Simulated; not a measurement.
ZrGeSe: strain energy, fitted

ZrGeSe, P4/nmm, a = 3.681 Å, c = 8.268 Å. The structure is a COD entry; whether it is the stable form wasn't checked. The program: PBEsol, PAW, 420 eV, Γ-centred 10×10×4 mesh on 6 atoms, Gaussian smearing 0.10 eV; no spin polarisation. Series: biaxial strain in the a-b plane, c and atoms relaxed; x is the strain in per cent. y is the free energy over the unstrained cell, V0 = 18.668 Å³/atom.

```
x (%) y (meV/atom)
 -4.5         54.33
 -3.0         23.99
 -1.5          5.91
  0.0          0.00
  1.5             ?
  3.0         22.95
  4.5         50.12
```

Q: Fit y = c2 x² + c3 x³ to the other rows, turn c2 into a modulus, and predict the missing energy.

A: Least squares on the rows shown. y = 2.5838 x² − 0.022794 x³. In eV per unit strain² c2 is 25.84; M is the biaxial modulus (E = M V0 ε²): 25.84 × 160.2 / (18.668) = 222 GPa. At x = 1.5 the fit asked for gives 5.74 meV/atom. The run gave 5.88 meV/atom, so the fit is 0.14 meV/atom too low, within the rms miss on the fitted rows (0.16 meV/atom).

Wall-clock times with 6 atoms in the input, where recorded: PBEsol single point, 23 s; PBEsol cell relaxation (6 runs), 2.1 to 2.9 min each. They ran on one thread of Arm Neoverse V1. This isn't a like-for-like benchmark. The hosts were shared, so the times are rough. The program was a development build.
